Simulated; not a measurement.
# TlF: moving Tl off its site

TlF, Fm-3m, a = 5.548 Å (as given, not relaxed at this level: -3.1 GPa). The structure is a Materials Project entry; whether it is the stable form wasn't checked. The program: LDA, PAW, 420 eV, Γ-centred 8×8×8 mesh on 2 atoms, Gaussian smearing 0.05 eV; no spin polarisation.

```yaml
crystal:
  lattice:
    - [0.00000, 2.77412, 2.77412]
    - [2.77412, 0.00000, 2.77412]
    - [2.77412, 2.77412, 0.00000]
  atoms:
    - { symbol: Tl, position: [0.00000, 0.00000, 0.00000] }
    - { symbol: F, position: [0.50000, 0.50000, 0.50000] }
```

Atom 1 (Tl) moves by x along the unit vector (0.000, -0.707, -0.707), with its periodic images; all else is held. y is the free energy of the cell over the start, F the force along the path summed over the moved atoms. Symmetry makes y even in x.

```tsv
x (Å)	y (meV)	F (eV/Å)
-0.200	?	?
-0.100	-0.14	0.00
0.000	0.00	0.00
0.025	-0.01	0.00
0.050	-0.05	0.00
0.075	-0.10	0.00
0.125	-0.15	0.00
0.150	-0.11	0.00
0.175	0.03	-0.01
```

Q: Fit y = c2 x² + c4 x⁴ to the energies of the other rows, give the force constant, and predict energy and force of the missing row.

A: Least squares on the rows shown. y = −21.13 x² + 722.6 x⁴. The force constant is 2 c2 = -0.0423 eV/Å², negative: the site is a maximum along this line, for the cell as given, at -3.1 GPa (for all images moving together, not for a lone atom). The force −dy/dx at the missing row is 0.01 eV/Å (computed 0.01). At x = -0.200 the fit asked for gives 0.31 meV. The run gave 0.31 meV, the same to the digits shown.

Spin–orbit coupling is left out, which can shift energies with elements as heavy as these.

Run times: 9 of the runs behind this (LDA single point; inputs of 2 atoms) took 0.85 to 3.1 s of wall time each (median 3 s), on one thread (processor not recorded). The program was a development build.
